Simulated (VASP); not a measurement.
Crystal: SnAu (Yuanjiangite).

```
Sn Au
1.0
     4.32830    0.00000    0.00000
    -2.16415    3.74841    0.00000
     0.00000    0.00000    5.56301
Sn Au
2 2
Direct
  0.33333 0.66667 0.25000
  0.66667 0.33333 0.75000
  0.00000 0.00000 0.00000
  0.00000 0.00000 0.50000
```

Base run:

* Program: VASP 6.6.1
* Functional: PBE
* Potentials or basis: VASP PAW PBE potentials, release 64 (Sn_d, Au)
* Cutoff: 520 eV
* k mesh: 12 × 12 × 7
* Occupations: methfessel-paxton, width 0.1 eV
* Spin: no spin polarisation

Its results: pressure 4.8 GPa.

After a change of settings the same cell gave: pressure 1.9 GPa. Which change was it?
A. functional from PBE to r2SCAN; further incar settings from ALGO = Fast; EDIFF = 1e-06 to ALGO = Normal; EDIFF = 1e-06
B. functional from PBE to LDA; potentials or basis from VASP PAW PBE potentials, release 64 (Sn_d, Au) to VASP PAW LDA potentials, release 64 (Sn_d, Au)
C. k mesh from 12 × 12 × 7 to 6 × 6 × 4; spin from no spin polarisation to spin-orbit coupling, no magnetisation

A.

Caveats: the PAW data sets were made with another functional, which shifts forces and pressure a little (some runs).

Wall times with 4 atoms in the input: PBE band structure, 3.7 min; LDA band structure, 3.8 min; r2SCAN band structure, 12 min; PBE band structure with spin-orbit coupling, 14 min. They ran on one MPI rank of Intel Xeon 6975P-C (Granite Rapids). The times give a sense of scale, and aren't a controlled comparison. The hosts were shared, so the times are rough.
